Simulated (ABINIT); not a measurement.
A run of ABINIT 10.8.3 (patched build) is set up as follows.

File run.abi:

```
pp_dirpath "./"
pseudos "Y.upf, N.upf"

acell 3*1.0 Angstrom
rprim
     0.0000000000     2.6479930000     2.6479930000
     2.6479930000     0.0000000000     2.6479930000
     2.6479930000     2.6479930000     0.0000000000
ntypat 2
znucl 39 7
natom 2
typat 1 2
xred
     0.0000000000     0.0000000000     0.0000000000
     0.2500000000     0.2500000000     0.2500000000

ecut 952.398519 eV

kptopt 1
ngkpt 6 6 6
nshiftk 1
shiftk 0.0 0.0 0.0

ixc 41
hyb_mixing 0.1542
fockdownsampling 2 2 2

nband 12
occopt 3
tsmear 0.00183747

nstep 60
toldfe 1.0e-7

iomode 3
prtwf 0
prtden 0
prteig 0
prtebands 0
```

Potentials or basis: PseudoDojo NC SR PBE v0.4.1 standard.

Launch:

```sh
$ mpirun --bind-to none -np 4 abinit run.abi > log 2>&1
```

(1) Estimate the band gap on the k mesh.

## Answers

(1) 3.06 eV, indirect (least direct gap 3.27 eV).

Caveat: exact exchange is summed on a coarse mesh, which widens gaps by tenths of an eV.

Run time: the PBE-EpsX single point behind this (2 atoms in its input) took 18 min on 4 MPI ranks of Arm Neoverse N1. The host was shared with other jobs.
